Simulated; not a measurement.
Two runs on Rb2O

The cell is COD entry 9009067, as deposited and not checked against the literature; nothing was relaxed.

First run: DFT, PBE, all-electron PAW with datasets made for the crystal, scalar-relativistic.

Command: `dft run input.yaml --threads 1 --pin off --max-ram 3072MiB --backend cpu --events-out ev --progress --plain --runs-dir out` The run took about 5 s on 1 thread of a shared machine.

```yaml
crystal:
  lattice:
    - [0.0, 3.37, 3.37]
    - [3.37, 0.0, 3.37]
    - [3.37, 3.37, 0.0]
  atoms:
    - { symbol: Rb, position: [0.25, 0.25, 0.25] }
    - { symbol: Rb, position: [0.75, 0.75, 0.75] }
    - { symbol: O, position: [0.0, 0.0, 0.0] }
kpoints:
  mp_grid: { grid: [7, 7, 7] }
  band_path:
    path:
      - [0.0, 0.0, 0.0]
      - [0.5, 0.0, 0.5]
      - [0.625, 0.25, 0.625]
      - [0.375, 0.375, 0.75]
      - [0.0, 0.0, 0.0]
      - [0.5, 0.5, 0.5]
      - [0.5, 0.25, 0.75]
      - [0.5, 0.0, 0.5]
    npoints: 8
scf:
  occupations: { method: fermi_dirac, width: 0.03 }
hamiltonian:
  xc: pbe
  pseudopotentials: { kind: all_electron, datasets: crystal }
output:
  forces: true
  stress: true
  eigenvalues: true
  efg: { contact_densities: true }
```

Result: converged; pressure 1.48 GPa; gap on the k mesh 1.53 eV (the mesh can miss the band edges); 13 SCF iterations.

The input is then changed:

```diff
@@ -22,5 +22,6 @@
     npoints: 8
 scf:
-  occupations: { method: fermi_dirac, width: 0.03 }
+  occupations: { method: tetrahedron_uncorrected }
+  lower_state_search: light
 hamiltonian:
   xc: pbe
```

Question: Predict the outcome of the changed run.

Answer: It converged; energy at zero smearing 0.0 meV/atom from the first run; pressure 1.48 GPa; gap on the k mesh 1.53 eV (the mesh can miss the band edges); 16 SCF iterations.
